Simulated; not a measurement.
Li in Te2Mo

These are results of an electronic-structure code, DFT PBE+D3(BJ), scalar-relativistic, plane waves, PAW, not measurements.

Settings: cutoff 420 eV, Γ-centred mesh 6×6×2 on the computed 6-atom cell, Gaussian smearing of 0.02 eV; no spin polarisation for the host; each changed cell takes a mesh and smearing chosen by its own gap and starts from the host's moments or customary ones, or runs without spin. Cells and atoms are relaxed to the nearest stationary point that keeps the symmetry of their start (forces under 0.02 to 0.04 eV/Å, stress under 0.1 to 0.2 GPa); energies are at zero smearing, without zero-point or thermal terms.

Relaxed host (gap on the mesh 0.71 eV):

```
CELL_PARAMETERS angstrom
3.49695 0.00000 0.00000
-1.74847 3.02845 0.00000
0.00000 0.00000 13.68529
ATOMIC_POSITIONS crystal
Te 0.33333 0.66667 0.61721
Te 0.66667 0.33333 0.11721
Te 0.33333 0.66667 0.88279
Te 0.66667 0.33333 0.38279
Mo 0.33333 0.66667 0.25000
Mo 0.66667 0.33333 0.75000
```

Cases: (1) 2 Li in a 1×1×1 repeat of the cell, at (0.000 0.000 0.000), (0.000 0.000 0.500) in fractions of that repeat, 2.58 Å from the nearest atom of the relaxed host.

The table gives the energy per Li taken from Li metal (negative: uptake is favourable), the mean voltage, the swelling and the final surroundings.

```
case formula energy per Li (eV) mean voltage (V)  ΔV (%) principal strains (%) nearest host atoms of the first Li gap (eV)
   1  LiTe2Mo               -0.26              0.26   +14.9        +14.2 +0.3 +0.3                  6 (Te) from 2.89 Å         0
```

Each ion keeps what symmetry its start has, so a lower place off a symmetric site can be missed, above all for H.

Voltages count 1 electron per Li and hold for the ions inside the host, not for its break-up into other phases.

Relaxed structure of case 1:

```cif
data_structure
_symmetry_space_group_name_H-M 'P6_3/mmc'
_symmetry_Int_Tables_number 194
_cell_length_a 3.5080
_cell_length_b 3.5080
_cell_length_c 15.6271
_cell_angle_alpha 90.000
_cell_angle_beta 90.000
_cell_angle_gamma 120.000
_cell_volume 166.55
loop_
_atom_site_label
_atom_site_type_symbol
_atom_site_symmetry_multiplicity
_atom_site_Wyckoff_symbol
_atom_site_fract_x
_atom_site_fract_y
_atom_site_fract_z
_atom_site_occupancy
Te1 Te 4 f 0.33333 0.66667 0.13155 1
Mo1 Mo 2 d 0.33333 0.66667 0.75000 1
Li1 Li 2 a 0.00000 0.00000 0.50000 1
```

Spin-orbit coupling is left out. An atom lies near a switch of its D3 coefficient C6 between reference coordination numbers, so the dispersion energy changes steeply there and can make or shift the minimum.

Cost: 3 runs of about 6.6 core-minutes in all, on Intel Xeon Platinum 8488C (Sapphire Rapids) (shared hosts).